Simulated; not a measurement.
## SnO: the effect of functional

Crystal: SnO.

```
CELL_PARAMETERS angstrom
3.81370 0.00000 0.00000
0.00000 3.81370 0.00000
0.00000 0.00000 4.88691
ATOMIC_POSITIONS crystal
Sn 0.50000 0.00000 0.76463
Sn 0.00000 0.50000 0.23537
O 0.00000 0.00000 0.00000
O 0.50000 0.50000 0.00000
```

The cell is a database's computed one.

Alike in all runs:

```yaml
Program: an electronic-structure code
Task: band structure
Potentials_or_basis: all-electron LAPW, scalar-relativistic
Cutoff: 318 eV (chosen from the basis error)
Basis_error_allowed: 0.002 eV/atom
k_mesh: 7 × 7 × 6
Occupations: fermi-dirac, width 0.05 eV
Spin: no spin polarisation
```

**Question.** One run gave: gap on the mesh 0.46 eV; pressure -3.3 GPa; largest force 0.24 eV/Å. Which functional did it use?
A. LDA
B. r2SCAN
C. PBEsol

**Answer.** A.

```csv
functional,gap on the mesh (eV),pressure (GPa),largest force (eV/Å)
PBEsol,0.36,-0.6,0.07
LDA,0.46,-3.3,0.24
r2SCAN,0.50,-0.4,0.13
```

Caveats: spin-orbit coupling is left out, which moves the levels of the heavy elements; the mesh misses the band edges, which the band path finds closer together.

Runs at the PBE level aren't shown here.

Wall time of the runs with 4 atoms in the input: PBEsol band structure, 26 s; LDA band structure, 28 s; r2SCAN band structure, 32 s. They ran on 2 threads of Arm Neoverse V2. Each time covers all that its run computed. The hosts were shared, and the program was a development build.
